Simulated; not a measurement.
The system is AgI.

```
I Ag
1.0
     3.85500    0.00000    0.00000
     0.00000    3.85500    0.00000
     0.00000    0.00000    3.85500
I Ag
1 1
Direct
  0.50000 0.50000 0.50000
  0.00000 0.00000 0.00000
```

Measurements of this composition are mostly on another form, of space group No. 229.

Base run:

```yaml
Program: an electronic-structure code
Functional: RPBE
Potentials_or_basis: all-electron LAPW, scalar-relativistic
Cutoff: 159 eV (chosen from the basis error)
Basis_error_allowed: 0.001 eV/atom
k_mesh: 7 × 7 × 7
Occupations: gaussian, width 0.05 eV
Spin: no spin polarisation
```

Its results: band gap on the k mesh 0.16 eV, indirect (least direct gap 1.05 eV); pressure 2.2 GPa.

Q: The run is repeated on the same cell with these changes: functional from RPBE to LDA; occupations from gaussian, width 0.05 eV to gaussian, width 0.1 eV. What comes out?

A: Band gap on the k mesh none (metal or under the smearing width); pressure -4.9 GPa.

Caveats: spin-orbit coupling is left out, which moves the levels of the heavy elements (some runs); an odd mesh through Γ misses points on the zone boundary, where band edges often lie (some runs).

Wall time of the runs with 2 atoms in the input: LDA single point, 4.6 s; RPBE single point, 5.6 s. They ran on one thread of Arm Neoverse V2. The times give a sense of scale, and aren't a controlled comparison. The hosts were shared, so the times are rough. The program was a development build.
